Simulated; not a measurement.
Crystal: HfS2.

```
Hf S
1.0
     3.63966    0.00000    0.00000
    -1.81983    3.15204    0.00000
     0.00000    0.00000    6.05556
Hf S
1 2
Cartesian
  0.0000 0.0000 0.0000
  0.0000 2.1014 1.4294
  1.8198 1.0507 4.6262
```

The cell is a database's computed one.

Program: an electronic-structure code. Alike in all runs: task band structure; potentials or basis all-electron LAPW, scalar-relativistic; no spin polarisation; cell as given; k mesh 8 × 8 × 5; cutoff (eV) 234; smearing fermi-dirac 0.05 eV; basis error allowed 0.002 eV/atom.

Order these runs on this cell by their pressure, lowest first.
A. level PBEsol
B. level r2SCAN
C. level LDA

C (-3.9 GPa), A (-1.4 GPa), B (0.7 GPa).

Caveats: this functional lacks dispersion, which binds the layers, so the pressure and a relaxed spacing across them are unreliable (some runs).

Cost: 3 timed runs behind this (inputs of 3 atoms) took 17 to 23 s of wall time each, on 2 threads of Intel Xeon Platinum 8375C (Ice Lake). The hosts were shared, so the times are rough. The program was a development build.
